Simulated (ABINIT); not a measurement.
A run of ABINIT 10.8.3 (patched build):

File run.abi:

```
pp_dirpath "./"
pseudos "O.GGA_PBE-JTH.xml, Li.GGA_PBE-JTH.xml"

acell 3*1.0
rprim
     0.0000000000     4.3971175137     4.3971175137
     4.3971175137     0.0000000000     4.3971175137
     4.3971175137     4.3971175137     0.0000000000
ntypat 2
znucl 8 3
natom 3
typat 1 2 2
xcart
     0.0000000000     0.0000000000     0.0000000000
     2.1985587568     2.1985587568     2.1985587568
     6.5956762705     6.5956762705     6.5956762705

ecut 28.0
pawecutdg 50.0
pawxcdev 0

kptopt 1
ngkpt 10 10 10
nshiftk 1
shiftk 0.0 0.0 0.0

ixc -106131

nband 10
occopt 3
tsmear 0.05 eV

nstep 100
tolvrs 1.0e-9

iomode 3
prtwf 0
prteig 0
prtebands 0
enunit 1
prtden 1
prtvha 1
prtvclmb 1
prtpot 1
```

Potentials or basis: JTH PAW PBE v2.0.

Run with:

```console
$ abinit run.abi > log 2>&1
```

Hardware: 1 thread of Arm Neoverse V2, with other jobs on the host.

How long does it take, and how much memory?

It took 18 s on 1 thread of Arm Neoverse V2, with other jobs on the host, peak memory 0.11 GiB. Counts: scf iterations 11, mpi ranks 1, k points 47, bands 10, plane waves 1224.
